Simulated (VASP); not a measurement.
ScB2:

```
Sc B
1.0
     3.15000    0.00000    0.00000
    -1.57500    2.72798    0.00000
     0.00000    0.00000    3.52000
Sc B
1 2
Direct
  0.00000 0.00000 0.00000
  0.33333 0.66667 0.50000
  0.66667 0.33333 0.50000
```

| Item | Value |
| --- | --- |
| Program | VASP 6.6.1 |
| Task | relaxation of cell and atoms |
| Functional | LDA |
| Potentials or basis | VASP PAW LDA potentials, release 64 (Sc_sv, B) |
| Cutoff | 600 eV |
| k mesh | 15 × 15 × 10 |
| Occupations | methfessel-paxton, width 0.1 eV |
| Spin | no spin polarisation |

At the start: pressure -9.2 GPa; volume 10.08 Å³/atom.

Question: Where does the relaxation end?

Answer: Over 9 steps the energy falls by 13.8 meV/atom and the volume is 9.62 Å³/atom (-4.6 %); space group P6/mmm (No. 191, to 0.05 Å).

Step by step:
| step | energy change (eV) | largest force (eV/Å) | pressure (GPa) | volume (Å³) |
| --- | --- | --- | --- | --- |
| 1 | 0.0000 | 0.0000 | -9.18 | 30.25 |
| 2 | -0.0128 | 0.0000 | 8.65 | 27.79 |
| 3 | -0.0412 | 0.0000 | -0.08 | 28.87 |
| 4 | -0.0412 | 0.0000 | 0.12 | 28.84 |
| 5 | -0.0415 | 0.0000 | 0.17 | 28.83 |
| 6 | -0.0415 | 0.0000 | 0.15 | 28.83 |
| 7 | -0.0415 | 0.0000 | 0.17 | 28.82 |
| 8 | -0.0415 | 0.0000 | 0.16 | 28.83 |
| 9 | -0.0415 | 0.0000 | -0.12 | 28.86 |

Final structure:
```
CELL_PARAMETERS angstrom
3.10338 0.00000 0.00000
-1.55169 2.68761 0.00000
0.00000 0.00000 3.46043
ATOMIC_POSITIONS crystal
Sc 0.00000 0.00000 0.00000
B 0.33333 0.66667 0.50000
B 0.66667 0.33333 0.50000
```

Time and hardware: the LDA cell relaxation behind this (3 atoms in its input) took 4.6 min of wall time on one MPI rank of Intel Xeon Platinum 8488C (Sapphire Rapids). Command: `mpirun -np 1 vasp_std > vasp.out`. The host was shared with other jobs.
